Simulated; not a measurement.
## Stress against strain in CuCl

```xyz
4
Lattice="3.9100 0.0000 0.0000 -1.9550 3.3862 0.0000 0.0000 0.0000 6.4200" Properties=species:S:1:pos:R:3 pbc="T T T"
Cu    0.0000    2.2574    0.0000
Cu    1.9550    1.1287    3.2100
Cl    0.0000    2.2574    2.4717
Cl    1.9550    1.1287    5.6817
```

Atom numbers follow the list: Cu1, Cu2, Cl3, Cl4.

The geometry is COD entry 9008865, unchecked; take it as a test cell.

Level of theory: DFT, PBEsol, all-electron LAPW, scalar-relativistic.

Numerical set-up: a Γ-centred 12×12×7 k mesh, Fermi–Dirac smearing of 0.03 eV, basis error target 1 meV/atom, no spin polarisation.

The strain is applied along the Cartesian axes of the cell as listed (γ is the engineering shear, twice εxy = εyz = εzx). Fractional coordinates are held (clamped ions).

σ is the change of stress from the unstrained cell, whose pressure is -5.89 GPa (positive in compression); in σ tension is positive, so slopes are stress–strain coefficients at that pressure.

Only quantities that a quadratic follows smoothly over the whole series are listed; rougher ones are left out.

| γ | σxy (GPa) | σyz (GPa) |
| --- | --- | --- |
| -0.0300 | -0.68 | -0.40 |
| -0.0100 | -0.22 | -0.13 |
| 0.0000 | 0.00 | 0.00 |
| 0.0100 | 0.22 | 0.13 |

Question: Fit the series and read off the stiffness at zero strain.

Answer: Least-squares fits y = p0 + p1 x + p2 x² to the rows give σxy (GPa): p1 = 22, p2 = -23; σyz (GPa): p1 = 13, p2 = -11.

Question: One run, at γ = -0.0200, is withheld. Predict its row.

Answer: The fits give -0.45, -0.26; the run gave -0.45, -0.26.

Cost: 5 timed runs behind this (inputs of 4 atoms) took 2.5 to 16 min of wall time each (median 15 min), on one thread of Arm Neoverse V2. Launch command: `dft run input.yaml --threads 1 --pin off --max-ram 6144MiB --backend cpu --events-out ev --progress --plain --runs-dir out`. The hosts were shared with other jobs. The program was a development build.
